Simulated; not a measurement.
**ZrS: levels along high-symmetry lines**

```xyz
4
Lattice="3.5500 0.0000 0.0000 0.0000 3.5500 0.0000 0.0000 0.0000 6.3100" Properties=species:S:1:pos:R:3 pbc="T T T"
Zr    0.0000    1.7750    1.1989
Zr    1.7750    0.0000    5.1111
S     0.0000    1.7750    4.3539
S     1.7750    0.0000    1.9561
```

Atom numbers follow the list: Zr1, Zr2, S3, S4.

The cell comes from COD entry 9008959, which wasn't checked; take it as a given geometry.

Computed with an electronic-structure code, DFT, PBE, all-electron LAPW, scalar-relativistic.

Numerical set-up: a Γ-centred 9×9×5 k mesh, Fermi–Dirac smearing of 0.02 eV, basis error target 1 meV/atom, no spin polarisation.

Points in fractions of the reciprocal vectors of this cell: Γ (0, 0, 0), X (0, 0.5, 0), M (0.5, 0.5, 0), Z (0, 0, 0.5), R (0, 0.5, 0.5), A (0.5, 0.5, 0.5). The path joins them by straight lines in the order Γ–X–M–Γ–Z–R–A–Z–X; legs that retrace an earlier one aren't tabulated. Energies are in eV from the Fermi level.

Question: Is there a gap?

Answer: none: bands cross the Fermi level, a metal.

Question: List the levels between -5 and 3 eV at the symmetry points.

Answer: 
Γ: -3.80 (×2), -3.64, -3.04 (×2), -2.73, -1.48, -0.73, 0.59, 0.60 (×2), 1.25, 1.26, 2.80
X: -4.68 (×2), -4.63 (×2), -0.53 (×2), 0.74 (×2), 0.82 (×2), 2.32 (×2)
M: -4.72 (×2), -4.34 (×2), -1.69 (×2), 0.80 (×2)
Z: -4.76, -3.92 (×2), -2.89 (×2), -2.55, -1.77, 0.60 (×2), 0.67, 1.15, 1.27, 2.45
R: -4.72 (×2), -4.50 (×2), -0.62 (×2), 1.22 (×2), 1.67 (×2), 2.54 (×2)
A: -4.87 (×2), -4.62 (×2), -1.60 (×2), 2.47 (×2)

Run time: the run behind this (4 atoms in its input) needed 60 s of wall time on one thread (processor not recorded). The program was a development build.
